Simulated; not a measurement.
**CaF2: moving F off its site**

CaF2, Pmc2_1, a = 3.391 Å, b = 4.045 Å, c = 5.775 Å. This isn't the usual stable structure of the compound. The program: LDA, PAW, 420 eV, Γ-centred 8×6×4 mesh on 6 atoms, Gaussian smearing 0.05 eV; no spin polarisation.

```
Ca F
1.0
     3.39099    0.00000    0.00000
     0.00000    4.04540    0.00000
     0.00000    0.00000    5.77515
Ca F
2 4
Direct
  0.00000 0.14416 0.70220
  0.00000 0.85584 0.20220
  0.50000 0.09140 0.97979
  0.00000 0.63299 0.85101
  0.00000 0.36701 0.35101
  0.50000 0.90860 0.47979
```

Atom 3 (F) moves by x along the unit vector (-0.727, -0.409, 0.551), with its periodic images; all else is held. y is the free energy of the cell over the start, F the force along the path summed over the moved atoms.

| x (Å) | y (meV) | F (eV/Å) |
| --- | --- | --- |
| -0.300 | ? | ? |
| -0.200 | 102.9 | 1.08 |
| -0.100 | 24.9 | 0.50 |
| 0.000 | 0.0 | 0.00 |
| 0.050 | 6.3 | -0.26 |
| 0.100 | 26.0 | -0.54 |
| 0.150 | 60.6 | -0.86 |
| 0.200 | 112.5 | -1.23 |
| 0.250 | 185.1 | -1.69 |
| 0.300 | 282.9 | -2.24 |

Problem. Fit y = c2 x² + c3 x³ + c4 x⁴ to the energies of the other rows, give the force constant, and predict energy and force of the missing row.

Solution. Least squares on the rows shown. y = 2477.4 x² + 598.77 x³ + 5393.8 x⁴. The force constant is 2 c2 = 4.95 eV/Å² (for all images moving together, not for a lone atom). The force −dy/dx at the missing row is 1.91 eV/Å (computed 1.86). At x = -0.300 the fit asked for gives 250.5 meV. The run gave 247.8 meV, so the fit is 2.7 meV too high, a small miss on the scale of the series.

Cost: 10 runs of about 5.5 core-minutes in all, on Intel Xeon Processor @ 2.50GHz (Skylake/Cascade Lake) (shared hosts).